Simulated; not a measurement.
**HgBr: pressure against volume**

HgBr, I4/mmm, a = 4.650 Å, c = 11.282 Å. The structure is a COD entry; whether it is the stable form wasn't checked. The program: PBE+D3(BJ), PAW, 420 eV, Γ-centred 8×8×8 mesh on 4 atoms, Gaussian smearing 0.02 eV; no spin polarisation. Shape and atoms are relaxed at each volume; pressure is positive in compression.

| V (Å³/atom) | P (GPa) |
| --- | --- |
| 26.836 | 3.57 |
| 27.751 | 2.32 |
| 28.666 | 1.35 |
| 29.581 | 0.59 |
| 30.495 | 0.00 |
| 31.410 | -0.45 |
| 32.325 | -0.79 |
| 33.545 | ? |

Question: Take V0 = 30.495 Å³/atom, fit the third-order Birch–Murnaghan form to the other rows, and predict the missing pressure.

Answer: With the Eulerian strain f = ½[(V0/V)^(2/3) − 1] and y = P/[3f(1 + 2f)^(5/2)], the form is the line y = B0 + 1.5 B0 (B0′ − 4) f. Rows (f, y): 0.04447, 21.63; 0.03244, 20.37; 0.02105, 19.28; 0.01025, 18.24; -0.00976, 16.15; -0.01905, 15.23. Means f = 0.01323, y = 18.483; Σ(Δf)² = 0.002986, ΣΔfΔy = 0.3002; the slope is their ratio. y = 17.15 + 100.5 f GPa, so B0 = 17.1 GPa and B0′ = 4 + 2 × (100.5)/(3 × 17.15) = 7.91. At V = 33.545, f = -0.03079, y = 14.056 and P = -1.11 GPa. The run gave -1.11 GPa, the same to the digits shown. The form still works here, 22 % of the fitted range beyond its end.

Spin–orbit coupling is left out, which can shift energies with elements as heavy as these.

Cost: 8 runs of about 6.9 core-minutes in all, on Arm Neoverse V2 (shared hosts).